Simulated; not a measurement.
Set up this calculation, as the native input.

| Item | Value |
| --- | --- |
| Task | band structure |
| Functional | PBEsol |
| Potentials or basis | built-in PAW |
| Cutoff | 420 eV (not typed: the program's choice for these potentials) |
| k mesh | 9 × 9 × 7 |
| Occupations | fermi-dirac, width 0.05 eV |
| Spin | no spin polarisation |
| Path | [["G", "X", "M", "G", "Z", "R", "A", "Z"], ["X", "R"], ["M", "A"]] |
| Points for each segment of the path | 14 |

Crystal: NbRh.

```xyz
2
Lattice="2.8420 0.0000 0.0000 0.0000 2.8420 0.0000 0.0000 0.0000 3.8090" Properties=species:S:1:pos:R:3 pbc="T T T"
Rh    1.4210    1.4210    1.9045
Nb    0.0000    0.0000    0.0000
```

One way to write it, as run:

input.yaml

```yaml
crystal:
  lattice:
    - [2.842, 0.0, 0.0]
    - [0.0, 2.842, 0.0]
    - [0.0, 0.0, 3.809]
  atoms:
    - { symbol: Rh, position: [0.5, 0.5, 0.5] }
    - { symbol: Nb, position: [0.0, 0.0, 0.0] }
hamiltonian:
  xc: pbesol
  pseudopotentials: { kind: paw }
kpoints:
  mp_grid: { grid: [9, 9, 7] }
  band_path:
    path:
      - [[0.0, 0.0, 0.0], [0.0, 0.5, 0.0], [0.5, 0.5, 0.0], [0.0, 0.0, 0.0], [0.0, 0.0, 0.5], [0.0, 0.5, 0.5], [0.5, 0.5, 0.5], [0.0, 0.0, 0.5]]
      - [[0.0, 0.5, 0.0], [0.0, 0.5, 0.5]]
      - [[0.5, 0.5, 0.0], [0.5, 0.5, 0.5]]
    npoints: 14
scf:
  occupations: { method: fermi_dirac, width: 0.05 }
  n_extra_bands: 6
output:
  forces: true
  stress: true
  eigenvalues: true
  fatbands: true
  write_density: true
  write_potential: true
  elf: true
  volumetric_format: npy
```

Potentials or basis: built-in PAW.

The run is started by

```console
$ dft run input.yaml --threads 2 --pin off --max-ram 5632MiB --backend cpu --events-out ev --progress --plain --runs-dir out
```

It gave:

| Quantity | Value |
| --- | --- |
| Pressure | -1.0 GPa |
| Band gap on the k mesh | none (metal or under the smearing width) |

Caveat: the PAW data sets come from PBE, with cores solved anew for the run's functional, which leaves a small shift of forces and pressure.

Wall time 2.7 s on 2 threads of Arm Neoverse V2, with other jobs on the host, peak memory 0.34 GiB.
